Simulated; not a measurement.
The system is Al.

```
Al
1.0
     0.00000    2.02481    2.02481
     2.02481    0.00000    2.02481
     2.02481    2.02481    0.00000
Al
1
Direct
  0.00000 0.00000 0.00000
```

| Property | Result |
| --- | --- |
| Program | unnamed code |
| Task | relaxation of cell and atoms |
| Functional | RPBE |
| Dispersion | D3(BJ) |
| Potentials or basis | all-electron LAPW, scalar-relativistic |
| Basis error allowed | 0.001 eV/atom |
| k mesh | 11 × 11 × 11 |
| Occupations | fermi-dirac, width 0.05 eV |
| Spin | no spin polarisation |

At the start: volume 16.60 Å³/atom.

Question: How do energy, volume and symmetry change on relaxing?

Answer: Over 6 steps the energy falls by 220.8 meV/atom and the volume is 13.49 Å³/atom (-18.7 %); space group Fm-3m (No. 225, to 0.05 Å).

Step by step:
```
step  energy change (eV)  largest force (eV/Å)  volume (Å³)
   1              0.0000                0.0000        16.60
   2             -0.2020                0.0000        14.29
   3             -0.2175                0.0000        13.18
   4             -0.2208                0.0000        13.52
   5             -0.2208                0.0000        13.49
   6             -0.2208                0.0000        13.49
```

Final structure:
```
Al
1.0
     0.00000    1.88965    1.88965
     1.88965    0.00000    1.88965
     1.88965    1.88965    0.00000
Al
1
Direct
  0.00000 0.00000 0.00000
```

The cell as given is a measured one (16.60 Å³/atom); RPBE+D3(BJ) puts the equilibrium volume -18.7 % from it, thermal expansion not counted.

Caveat: the volume moved by over 15 %; the volume moved by -19 % from the deposited cell, more than functionals usually miss.

The RPBE+D3(BJ) cell relaxation behind this needed 5.1 s of wall time on one thread of Arm Neoverse V1, with a peak memory of 0.19 GiB. Launch command: `dft run input.yaml --threads 1 --pin off --max-ram 3072MiB --backend cpu --events-out ev --progress --plain --runs-dir out`. The host was shared with other jobs. The program was a development build.
